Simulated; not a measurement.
This input for BaPd2As2 was spoiled on purpose:

```yaml
crystal:
  lattice:
    - [4.3891998204, 0.0, 0.0]
    - [0.0, 4.3891998204, 0.0]
    - [0.0, 0.0, 5.8312380943]
  atoms:
    - { symbol: As, position: [0.5, 0.5, 0.7325468418] }
    - { symbol: As, position: [0.5, 0.5, 0.2674531582] }
    - { symbol: Ba, position: [0.0, 0.0, 0.0] }
    - { symbol: Pd, position: [0.5, 0.0, 0.5] }
    - { symbol: Pd, position: [0.0, 0.5, 0.5] }
basis:
  ecutwfc: 420
  ecutrho_ratio: 4
kpoints:
  mp_grid: { grid: [6, 6, 6] }
hamiltonian:
  xc: pbe
scf:
  max_iter: 100
output:
  forces: true
  stress: true
magnetization:
  noncollinear: true
  spin_orbit: true
```

Launched as:
```sh
dft run input.yaml --threads 4 --pin off --max-ram 7168MiB --backend cpu --events-out ev --progress --plain --runs-dir out
```

**Question.** What is wrong with it?

**Answer.** No occupation method. Against the sound input: scf.occupations: {"method": "gaussian", "width": 0.05} → null (the cap on iterations is only a precaution).

What the program printed:

```
Error: YAML parse error: `scf.occupations.method` is required: fixed only where the cell keeps a band gap throughout the run, explicit beside scf.occupations.values (under evaluate: without them), else a smearing such as fermi_dirac (scf.occupations.width is optional; its entry in the input reference gives the default)
```

The input was refused before any iteration. Run time: 0.02 s on 4 threads of Arm Neoverse V2, on a shared host, peak memory 0.022 GiB. The run before the change (PBE with spin–orbit coupling, 420 eV, 6×6×6 mesh) gave:

```tsv
run	P (GPa)	gap on the mesh (eV)	cell moment (μB)	largest force component (eV/Å)
sound	0.0	metal	0.00 (no moment typed)	0.000
```

The chain of runs began from a structure of the Materials Project database, expanded in volume; all values here are this work's own. Such entries can be computed or ordered models and not known phases.
